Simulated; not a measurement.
# TePt: the effect of functional

Crystal: TePt.

```
CELL_PARAMETERS angstrom
1.94111 1.12070 6.52506
-1.94111 1.12070 6.52506
0.00000 -2.24141 6.52506
ATOMIC_POSITIONS crystal
Pt 0.12967 0.12967 0.12967
Pt 0.87033 0.87033 0.87033
Te 0.40200 0.40200 0.40200
Te 0.59800 0.59800 0.59800
```

The cell isn't the ideal one: volume scaled by 0.94.

Alike in all runs:

```yaml
Program: an electronic-structure code
Task: single point
Potentials_or_basis: all-electron LAPW, scalar-relativistic
Cutoff: 303 eV (chosen from the basis error)
Basis_error_allowed: 0.002 eV/atom
k_mesh: 8 × 8 × 8
Occupations: fermi-dirac, width 0.05 eV
Spin: no spin polarisation
```

```tsv
functional	pressure (GPa)	largest force (eV/Å)
LDA	?	?
PBEsol	9.1	0.94
r2SCAN	12.6	0.98
```

Task: What does the run with functional LDA give?

Result: Pressure 6.3 GPa; largest force 0.75 eV/Å.

Cost: 3 timed runs behind this (inputs of 4 atoms) needed 38 to 45 s of wall time each, on 2 threads of Intel Xeon Platinum 8488C (Sapphire Rapids). The hosts were shared, so the times are rough. The program was a development build.
